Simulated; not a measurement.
## Does relaxation matter for the field gradients of SnCl2?

Start: a COD entry, atoms as given.

Space group Pnma (No. 62); a = 7.7930, b = 4.4300, c = 9.2070 Å.

```
site  Wyckoff  site symmetry       x       y       z
  Sn       4c            .m.  0.2310  0.2500  0.9260
 Cl5       4c            .m.  0.0220  0.2500  0.1550
 Cl9       4c            .m.  0.6440  0.2500  0.9250
```

One atom of each set is listed.

Computed with an electronic-structure code: DFT, r2SCAN, plane waves and PAW, scalar-relativistic, 500 eV cutoff, Γ-centred 4×6×3 k-points, Fermi–Dirac smearing 0.01 eV.

The largest force at the start is 0.16 eV/Å. Relaxing the ions at fixed cell moves them by 0.042 Å at most (atom 3, Sn) and 0.026 Å rms.

```tsv
site	moved (Å)	first shell before	first shell after	V_zz before (10²¹ V/m²)	η before
Sn	0.042	7 Cl at 2.66–3.30 Å	7 Cl at 2.62–3.35 Å	-7.55	0.74
Cl5	0.015	3 Sn at 2.66–3.06 Å	3 Sn at 2.62–3.06 Å	6.08	0.05
Cl9	0.003	4 Sn at 2.78–3.30 Å	4 Sn at 2.76–3.35 Å	-6.78	0.59
```

Problem. How do the gradients change?

Solution. 

```csv
site,V_zz after,η after,change of V_zz
Sn,-9.33,0.65,-1.78
Cl5,6.77,0.02,+0.69
Cl9,-7.05,0.71,-0.27
```

The largest change of V_zz is on Sn, from -7.55 to -9.33. In per cent, |V_zz| changes by +24 on Sn, +4 to +11 on Cl (all sites that start above 0.5).

Without spin–orbit coupling (the program notes it for Sn) the gradients can shift by some per cent, and by up to a factor of two, as the program warns. With these PAW files V_zz is typically within 2 to 3 % of all-electron values, but misses above 10 % occur on Sn.

Time and hardware: of two timed runs behind this (inputs of 12 atoms), the shorter took 83 s of wall time and the longer 5.3 min, on one thread of Arm Neoverse V2. Launch command: `dft run input.yaml --threads 1 --pin off --max-ram 3072MiB --backend cpu --events-out ev --progress --plain --runs-dir out`. The hosts were shared, so the times are rough. The program was a development build.
